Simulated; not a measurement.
An input for ZrH6O3F4

```yaml
crystal:
  lattice:
    - [5.948, 0.0, 0.0]
    - [2.6015915177, 6.1072781392, 0.0]
    - [1.9674359263, 1.1609135061, 7.2191869145]
  atoms:
    - { symbol: Zr, position: [0.8846188119, 0.8485518972, 0.2181725207] }
    - { symbol: Zr, position: [0.1153811881, 0.1514481028, 0.7818274793] }
    - { symbol: H, position: [0.2332329423, 0.5470263154, 0.439162742] }
    - { symbol: H, position: [0.7667670577, 0.4529736846, 0.560837258] }
    - { symbol: H, position: [0.1956468277, 0.7833187861, 0.4811474499] }
    - { symbol: H, position: [0.8043531723, 0.2166812139, 0.5188525501] }
    - { symbol: H, position: [0.7404720354, 0.556383397, 0.0687370012] }
    - { symbol: H, position: [0.2595279646, 0.443616603, 0.9312629988] }
    - { symbol: H, position: [0.3908753536, 0.157739069, 0.3405315255] }
    - { symbol: H, position: [0.6091246464, 0.842260931, 0.6594684745] }
    - { symbol: H, position: [0.5085159394, 0.6659599709, 0.228680426] }
    - { symbol: H, position: [0.4914840606, 0.3340400291, 0.771319574] }
    - { symbol: H, position: [0.3585963481, 0.0614157143, 0.1766954781] }
    - { symbol: H, position: [0.6414036519, 0.9385842857, 0.8233045219] }
    - { symbol: O, position: [0.21852918, 0.7016988528, 0.3789627998] }
    - { symbol: O, position: [0.78147082, 0.2983011472, 0.6210372002] }
    - { symbol: O, position: [0.4796714331, 0.0712494394, 0.2379906099] }
    - { symbol: O, position: [0.5203285669, 0.9287505606, 0.7620093901] }
    - { symbol: O, position: [0.6796155375, 0.6547894684, 0.1637755348] }
    - { symbol: O, position: [0.3203844625, 0.3452105316, 0.8362244652] }
    - { symbol: F, position: [0.146773051, 0.5920360211, 0.101777633] }
    - { symbol: F, position: [0.853226949, 0.4079639789, 0.898222367] }
    - { symbol: F, position: [0.7501437929, 0.7059411482, 0.478086809] }
    - { symbol: F, position: [0.2498562071, 0.2940588518, 0.521913191] }
    - { symbol: F, position: [0.8358622652, 0.0938401913, 0.3536713355] }
    - { symbol: F, position: [0.1641377348, 0.9061598087, 0.6463286645] }
    - { symbol: F, position: [0.1658802216, 1.0054979495, 0.0607550366] }
    - { symbol: F, position: [0.8341197784, -0.0054979495, 0.9392449634] }
kpoints:
  mp_grid: { grid: [4, 3, 3] }
scf:
  occupations: { method: fermi_dirac, width: 0.02 }
  max_iter: 60
hamiltonian:
  xc: pbe
  pseudopotentials: { kind: paw }
output:
  forces: true
  stress: true
  populations: true
  efg:
    quadrupole_moments_barn: { Zr: -0.176, H: 0.00285783, O: -0.02558 }
    contact_densities: true
ecutwfc: 60
```

```sh
dft run input.yaml --threads 1 --pin off --max-ram 3072MiB --backend cpu --events-out ev --progress --plain --runs-dir out
```

Problem. What happens when this input is run?

Solution. The program refused the input. The input holds a keyword of another program. The program says:

```
Error: YAML parse error: error: line 50 column 1: unknown field `ecutwfc`, expected one of crystal, accuracy, basis, kpoints, hamiltonian, magnetization, projection, total_charge, correlation, batch, efield, external_charges, scf, relax, neb, saddle, md, ramp, phonons, dielectric, real_time, elastic, magnetic_configurations, gw, evaluate, workflow, output, checkpoint, execution
  --> <input>:50:1
   |
48 |     quadrupole_moments_barn: { Zr: -0.176, H: 0.00285783, O: -0.0…
49 |     contact_densities: true
50 | ecutwfc: 60
   | ^ unknown field `ecutwfc`, expected one of crystal, accuracy, basis, kpoints, hamiltonian, magnetization, projection, total_charge, correlation, batch, efield, external_charges, scf, relax, neb, saddle, md, ramp, phonons, dielectric, real_time, elastic, magnetic_configurations, gw, evaluate, workflow, output, checkpoint, execution
```

Against a sound input the change was `ecutwfc`: not typed → 60; `scf.max_iter`: not typed → 60.

With the sound settings the run converges and gives V_zz (10²¹ V/m²) Zr -11.15 (η 0.18), H3 3.00 (η 0.10), H5 2.85 (η 0.11), H7 3.17 (η 0.14), H9 3.27 (η 0.14), H11 3.17 (η 0.14), among others; a site carries the number of its first atom in the input. These hold for the positions as typed, which a relaxation reached. Without spin–orbit coupling (the program notes it for Zr) the gradients can shift by some per cent, and by up to a factor of two, as the program warns. The lattice is static: at room temperature water may turn and average the couplings of its hydrogen.
